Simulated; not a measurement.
Runs of the unnamed code on Fe. The structure is orthorhombic, space group Fmmm (No. 69). The conventional cell has a = 2.997 Å, b = 3.883 Å, c = 3.930 Å, α = 90.00°, β = 90.00°, γ = 90.00°. Fe (site symmetry mmm) is surrounded by 12 Fe at 2.45 to 2.76 Å.

```csv
task,level,cell,cutoff (eV),smearing,pressure (GPa),moment (μB),V0 of scaled cells (Å³/atom),B0 (GPa)
equation of state,r2SCAN,as given,-,fermi-dirac 0.05 eV,-,-,11.81,188
equation of state,PBEsol,as given,-,fermi-dirac 0.05 eV,-,-,10.82,(b)
single point,PBEsol,the cell as VASP's run set it,316,gaussian 0.1 eV,-10.6,2.17,-,-
band structure,PBEsol,as given,316,fermi-dirac 0.05 eV,(a),2.17,-,-
band structure,LDA,as given,316,fermi-dirac 0.05 eV,-18.8,(c),-,-
```

Alike in all rows: potentials or basis all-electron LAPW, scalar-relativistic; spin collinear, ferromagnetic start; k mesh 13 × 13 × 13; basis error allowed 0.001 eV/atom.

Question: Fill in the values left out.

Answer: (a) -10.5; (b) 228; (c) 2.14.

Caveats: the cell was scaled at fixed shape and fractional positions, which overstates the stiffness of a crystal with free parameters, most of all of layers and chains (some runs).

Not every run made on this cell is shown here.

Wall-clock times: LDA band structure, 29 s; PBEsol band structure, 32 s; PBEsol single point, 34 s; PBEsol equation of state, 3.1 min; r2SCAN equation of state, 4.3 min. They ran on 2 threads of various Arm Neoverse and Intel Xeon processors. This isn't a like-for-like benchmark. The hosts were shared, so the times are rough. The unnamed code was a development build.
